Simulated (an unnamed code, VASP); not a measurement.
# Cross-check of Ga2O3 between VASP and the unnamed code, part 2 of 2

Aim: how closely do two programs agree when they are given the same cell, functional and k mesh? The structure shown is the end of the unnamed-code relaxation below.

VASP 6.6.1 and the unnamed code.

So far: The structure; the unnamed code: relaxation, PBEsol; VASP: single point, PBEsol.

### Step 3. VASP: single point, PBEsol (continued)

Level of this step: PBEsol; plane waves and PAW (Ga_d, O) (VASP).

Numbers of over 12 decimals in the logs are rounded to 6 here.

Parts of OUTCAR (step 3):

```text
ion  position               nearest neighbor table
   1  0.127  0.127  0.827-  10 1.82  10 1.82   5 1.87   7 1.87   6 2.32   6 2.32   4 2.78
   2  0.873  0.873  0.173-   9 1.82   9 1.82   6 1.87   8 1.87   5 2.32   5 2.32   3 2.78
   3  0.651  0.651  0.329-   9 1.82   7 1.92   7 1.92   5 2.02   5 2.02   8 2.03   2 2.78
   4  0.349  0.349  0.671-  10 1.82   8 1.92   8 1.92   6 2.02   6 2.02   7 2.03   1 2.78
   5  0.202  0.202  0.141-   1 1.87   3 2.02   3 2.02   2 2.32   2 2.32
   6  0.798  0.798  0.859-   2 1.87   4 2.02   4 2.02   1 2.32   1 2.32
   7  0.155  0.155  0.536-   1 1.87   3 1.92   3 1.92   4 2.03
   8  0.845  0.845  0.464-   2 1.87   4 1.92   4 1.92   3 2.03
   9  0.477  0.477  0.203-   2 1.82   2 1.82   3 1.82
  10  0.523  0.523  0.797-   1 1.82   1 1.82   4 1.82

  LATTYP: Found a base centered monoclinic cell.
 ALAT       =    10.7146305304
 B/A-ratio  =     0.2737719898
 C/A-ratio  =     0.5665977265
 COS(beta)  =    -0.2570734552

 Subroutine GETGRP returns: Found  4 space group operations
 (whereof  4 operations were pure point group operations)

The static configuration has the point symmetry C_2h.

 Found    115 irreducible k-points:

   k-points           NKPTS =    115   k-points in BZ     NKDIM =    115   number of bands    NBANDS=     54

   dimension x,y,z NGX =    48 NGY =   48 NGZ =   50
   dimension x,y,z NGXF=    96 NGYF=   96 NGZF=  100

   ENCUT  =  600.0 eV  44.10 Ry    6.64 a.u.  11.09 11.09 12.13*2*pi/ulx,y,z

   NELECT =      88.0000    total number of electrons

 k-points in reciprocal lattice and weights: Automatic mesh
   0.00000000  0.00000000  0.00000000       0.002
   0.11111111 -0.00000000  0.00000000       0.010
   0.22222222  0.00000000 -0.00000000       0.010
   0.33333333 -0.00000000  0.00000000       0.010
   0.44444444  0.00000000 -0.00000000       0.010
   0.11111111  0.11111111  0.00000000       0.005
   0.22222222  0.11111111  0.00000000       0.010
   0.33333333  0.11111111  0.00000000       0.010
   0.44444444  0.11111111 -0.00000000       0.010
[...]
-0.11111111 -0.22222222  0.40000000       0.010
  -0.11111111 -0.11111111  0.40000000       0.005

 average (electrostatic) potential at core
       1 -62.7086       2 -62.7086       3 -62.6985       4 -62.6985       5 -68.7069
       6 -68.7069       7 -68.6960       8 -68.6960       9 -68.4597      10 -68.4597

 E-fermi :   6.6435

 k-point     1 :       0.0000    0.0000    0.0000
  band No.  band energies     occupation
    ...
     40       4.3253      2.00000
     41       4.3387      2.00000
     42       4.3760      2.00000
     43       4.7668      2.00000
     44       5.1537      2.00000
     45       8.1247      0.00000
     46      11.3762      0.00000
     47      12.5795      0.00000
     48      12.7708      0.00000
     49      12.9151      0.00000
    ...

 k-point     2 :       0.1111   -0.0000    0.0000
  band No.  band energies     occupation
    ...
     40       4.0903      2.00000
     41       4.1446      2.00000
     42       4.4644      2.00000
     43       4.7341      2.00000
     44       5.1412      2.00000
     45       8.8588      0.00000
     46      11.6721      0.00000
     47      12.8421      0.00000
     48      13.1738      0.00000
     49      13.4320      0.00000
    ...

 k-point     3 :       0.2222    0.0000   -0.0000
  band No.  band energies     occupation
    ...
     40       3.9628      2.00000
     41       4.1597      2.00000
     42       4.3987      2.00000
     43       4.5246      2.00000
     44       5.0749      2.00000
     45      10.2761      0.00000
     46      12.2368      0.00000
     47      12.4902      0.00000
     48      13.9313      0.00000
     49      14.4677      0.00000
    ...

  Total       11.6673789     11.7720873     11.6790107      0.0000000      0.0000000      0.0104853
  in kB      202.7520131    204.5716029    202.9541462      0.0000000      0.0000000      0.1822096
  external PRESSURE =     203.4259207 kB  Pullay stress =       0.0000000 kB

  energy-cutoff  :      600.00
  volume of cell :       92.20
      direct lattice vectors                 reciprocal lattice vectors
     5.354604071 -1.466682860 -0.170417407     0.094072855 -0.340905327  0.021845721
     5.354604071  1.466682860 -0.170417407     0.094072855  0.340905327  0.021845721
    -1.373247695  0.000000000  5.913530171     0.005422024  0.000000000  0.170362838

 POSITION                                       TOTAL-FORCE (eV/Angst)
 -----------------------------------------------------------------------------------
      0.22098      0.00000      4.84838        -0.039739      0.000000     -0.011739
      9.11498      0.00000      0.72431         0.039739      0.000000      0.011739
      6.51867      0.00000      1.72589        -0.059606      0.000000     -0.012633
      2.81729      0.00000      3.84681         0.059606      0.000000      0.012633
      1.96974      0.00000      0.76370         0.015549      0.000000     -0.011291
      7.36622      0.00000      4.80900        -0.015549      0.000000      0.011291
      0.92643      0.00000      3.11439        -0.016219      0.000000      0.010297
      8.40953      0.00000      2.45830         0.016219      0.000000     -0.010297
      4.83166      0.00000      1.03595         0.003841      0.000000      0.002223
      4.50430      0.00000      4.53674        -0.003841      0.000000     -0.002223
 -----------------------------------------------------------------------------------
    total drift:                                0.000000      0.000000     -0.000000

  FREE ENERGIE OF THE ION-ELECTRON SYSTEM (eV)
  ---------------------------------------------------
  free  energy   TOTEN  =       -62.9627042874 eV

  energy  without entropy=      -62.9627042874  energy(sigma->0) =      -62.96270429

 total charge
# of ion       s       p       d       tot
------------------------------------------
    1        0.713   0.873  10.331  11.917
    2        0.713   0.873  10.331  11.917
    3        0.687   0.828  10.329  11.844
    4        0.687   0.828  10.329  11.844
    5        1.554   3.505   0.000   5.058
    6        1.554   3.505   0.000   5.058
    7        1.552   3.562   0.000   5.114
    8        1.552   3.562   0.000   5.114
    9        1.541   3.590   0.000   5.131
   10        1.541   3.590   0.000   5.131
--------------------------------------------------
tot         12.094  24.714  41.320  78.128

[... 3 further parts left out ...]
```

The run ends at a pressure of 20.34 GPa, with forces up to 0.061 eV/Å.

### Step 4. Comparison

Known differences besides the potentials themselves: the unnamed code makes its cores anew for this functional, VASP keeps those of its PBE data sets; the unnamed code's pressure holds a Pulay correction, VASP's none. Total energies have different zeros and are not compared.

The two programs side by side:

```
              quantity  unnamed  VASP  difference
        pressure (GPa)   20.00  20.34       -0.34
gap on the k mesh (eV)   2.970  2.962      +0.008
```

Forces (eV/Å; atoms numbered as in POSCAR):

```
atom       unnamed x, y, z           VASP x, y, z
 Ga1   0.000, 0.000, 0.000  -0.040, 0.000, -0.012
 Ga2   0.000, 0.000, 0.000    0.040, 0.000, 0.012
 Ga3   0.000, 0.000, 0.000  -0.060, 0.000, -0.013
 Ga4   0.000, 0.000, 0.000    0.060, 0.000, 0.013
  O5   0.000, 0.000, 0.000   0.016, 0.000, -0.011
  O6   0.000, 0.000, 0.000   -0.016, 0.000, 0.011
  O7  -0.001, 0.000, 0.000   -0.016, 0.000, 0.010
  O8   0.001, 0.000, 0.000   0.016, 0.000, -0.010
  O9   0.000, 0.000, 0.000    0.004, 0.000, 0.002
 O10   0.000, 0.000, 0.000  -0.004, 0.000, -0.002
```

The forces differ by 20 meV/Å r.m.s., where the r.m.s. force is 0.000 eV/Å in the unnamed code and 0.020 eV/Å in VASP: the atoms lie near their places of rest in the unnamed code, so a percentage would say little (all taken over all components). A gap on the mesh is an upper bound, since the band edges may lie between its points.

### Step 5. Results

```yaml
r_m_s_force_difference_single_point_pbesol: 20 meV/Å
```

**Reading.** The r.m.s. force difference is 20 meV/Å (single point, PBEsol), beyond the 12 meV/Å picked in this series as the mark of a large difference. What causes the difference of the single point, PBEsol pair stays open here. Such differences can come from data sets, numerical settings and the points named under the comparisons, not from the functional's error against experiment.

Measured cost of the runs behind these results (PBEsol, Ga2O3, 10 atoms, k-mesh 9×9×5, cutoff 600 eV), on shared hosts:

| program | run | hardware | wall time |
| --- | --- | --- | --- |
| VASP | SCF | 2 MPI ranks of AMD EPYC 9R45 (Zen 5) | not given |
| unnamed code | cell relaxation and bands | 4 threads of Arm Neoverse V2 | 3.1 min |

[Lines on the potential files, build, host, timing and source positions are cut from VASP's logs without a mark.]

[Logs are printed without paths, hosts, clocks, repeated set-up lines and the standing remarks that a program may print on its own settings, such as how far it seeks lower states.]

[Hosts, paths, dates, database ids (printed as entryN), source tags and the programs' standing remarks are cut or masked in the printed files.]

[VASP runs that did not converge can be left out without a line of their own.]
